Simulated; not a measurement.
## SnS: band structure with PBEsol

Crystal: SnS.

```
Sn S
1.0
     0.00000    2.90000    2.90000
     2.90000    0.00000    2.90000
     2.90000    2.90000    0.00000
Sn S
1 1
Direct
  0.50000 0.50000 0.50000
  0.00000 0.00000 0.00000
```

Measurements of this composition are mostly on another form, of space group No. 62.

```yaml
Program: an electronic-structure code
Task: band structure
Functional: PBEsol
Potentials_or_basis: all-electron LAPW, inner shells corrected to Dirac's equation
Cutoff: 181 eV (chosen from the basis error)
Basis_error_allowed: 0.001 eV/atom
k_mesh: 8 × 8 × 8
Occupations: fermi-dirac, width 0.05 eV
Spin: no spin polarisation
```

* Pressure: -1.8 GPa
* Band gap along the path: 0.30 eV, indirect (least direct gap 0.36 eV)

Levels at the corners of the path, in eV from the valence-band top:
| point | band 15 | band 16 | band 17 | band 18 | band 19 | band 20 | band 21 | band 22 |
| --- | --- | --- | --- | --- | --- | --- | --- | --- |
| Γ | -4.87 | -2.61 | -2.61 | -2.61 | 4.77 | 4.77 | 4.77 | 5.83 |
| X | -5.92 | -5.91 | -4.01 | -4.01 | 2.87 | 5.41 | 5.41 | 5.47 |
| W | -7.01 | -5.12 | -5.12 | -1.08 | 1.69 | 4.35 | 4.35 | 7.57 |
| K | -7.15 | -5.49 | -3.54 | -2.62 | 3.02 | 3.66 | 4.88 | 5.52 |
| Γ | -4.87 | -2.61 | -2.61 | -2.61 | 4.77 | 4.77 | 4.77 | 5.83 |
| L | -8.33 | -2.39 | -2.39 | -0.10 | 0.62 | 1.38 | 1.38 | 8.16 |
| U | -7.15 | -5.49 | -3.54 | -2.62 | 3.02 | 3.66 | 4.88 | 5.52 |
| W | -7.01 | -5.12 | -5.12 | -1.08 | 1.69 | 4.35 | 4.35 | 7.57 |

Run time: 9.7 s on 1 thread of Arm Neoverse V1 (shared host), peak memory 0.27 GiB.

Caveat: spin-orbit coupling is left out, which moves the levels of the heavy elements.
